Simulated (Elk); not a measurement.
Crystal: CdF2.

```
Cd F
1.0
     0.00000    2.69400    2.69400
     2.69400    0.00000    2.69400
     2.69400    2.69400    0.00000
Cd F
1 2
Direct
  0.00000 0.00000 0.00000
  0.75000 0.75000 0.75000
  0.25000 0.25000 0.25000
```

Base run:

| Quantity | Value |
| --- | --- |
| Program | Elk 11.2.3 (patched build) |
| Functional | PBEsol |
| Potentials or basis | APW+lo |
| rgkmax | 8 |
| k mesh | 9 × 9 × 9 |
| Occupations | fermi-dirac, width 0.05 eV |
| Spin | no spin polarisation |

Its results: band gap on the k mesh 2.96 eV, indirect (least direct gap 3.42 eV).

Q: The run is repeated on the same cell with these changes: functional from PBEsol to LDA. What comes out?

A: Band gap on the k mesh 2.82 eV, indirect (least direct gap 3.27 eV).

Caveats: some core charge leaks from the spheres.

Wall times with 3 atoms in the input: LDA band structure, 7.9 s; PBEsol band structure, 8.7 s. They ran on 8 threads of Intel Xeon Platinum 8488C (Sapphire Rapids). This isn't a like-for-like benchmark. The hosts were shared with other jobs, which can slow a run.
